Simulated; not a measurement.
## Mg: predicting SCF behaviour

We look at Mg: the coordinates of a database entry, unrelaxed (space group P-1), with 3 atoms per cell. The cell is far larger than its atoms need, so the entry probably lacks atoms. Source: COD entry 8103640; it may be a high-temperature, high-pressure or metastable form.

```
CELL_PARAMETERS angstrom
12.53610 0.00000 0.00000
-4.99134 12.34718 0.00000
-6.10299 -2.77243 11.84009
ATOMIC_POSITIONS crystal
Mg 0.50000 0.50000 0.50000
Mg 0.27430 0.52590 0.03160
Mg 0.72570 0.47410 0.96840
```

Atoms are numbered from 1 in the order listed.

Level of theory: DFT, PBE, PAW, plane waves, scalar-relativistic.

```
Plane-wave cutoff : 420 eV
k-point mesh      : 3×3×3 (Γ-centred)
Occupations       : Fermi–Dirac smearing, 0.1 eV
Spin              : off
```

The starting density is a sum of atomic densities corrected by a trained network, so it is already close to self-consistency.

Gaps of semilocal functionals run low against measured ones.

Default run: converged in 6 iterations, with a gap of 2.77 eV on the k-mesh. The search for lower states is off, and runs that name a mixer don't switch to direct minimisation.

**Question.** Outcome with Broyden, β 0.3, history 8, no preconditioner (limit 50 iterations)?

**Answer.** Converged in 5 iterations: the same free energy.

**Question.** Outcome with Anderson, β 0.02, history 2, no preconditioner (limit 50 iterations)?

**Answer.** Converged in 13 iterations: the same free energy.

**Question.** What happens with k-point mesh 2x2x2 (limit 50 iterations)?

**Answer.** Converged in 6 iterations: free energy unchanged.

**Question.** Outcome with Anderson, β 0.2, history 8, no preconditioner (limit 50 iterations)?

**Answer.** Converged in 6 iterations: the same free energy.

**Question.** Outcome with linear mixing, β 0.05, no preconditioner (limit 50 iterations)?

**Answer.** Not converged after 50 iterations. The residual is still falling at the end, but too slowly: by 2.1 decades in 50 iterations (from 2.3e-04 to 1.7e-06 eV); the run has run out of iterations.

**Question.** Rank these settings by the iterations they needed, fewest first.
A. Anderson, β 0.02, history 2, no preconditioner
B. Broyden, β 0.5, preconditioner Kerker scaled by the density of states
C. MSR1 mixing, preconditioner Resta

**Answer.** B (5), C (6), A (13).

Run times: 8 timed runs behind this (inputs of 3 atoms; 1 unconverged or failed) lasted 6.8 to 37 s of wall time each (median 10 s), on 2 threads of Arm Neoverse V2. Launch command: `dft run input.yaml --threads 2 --pin off --max-ram 5120MiB --backend cpu --events-out ev --progress --plain --runs-dir out`. The hosts were shared with other jobs. The program was a development build.
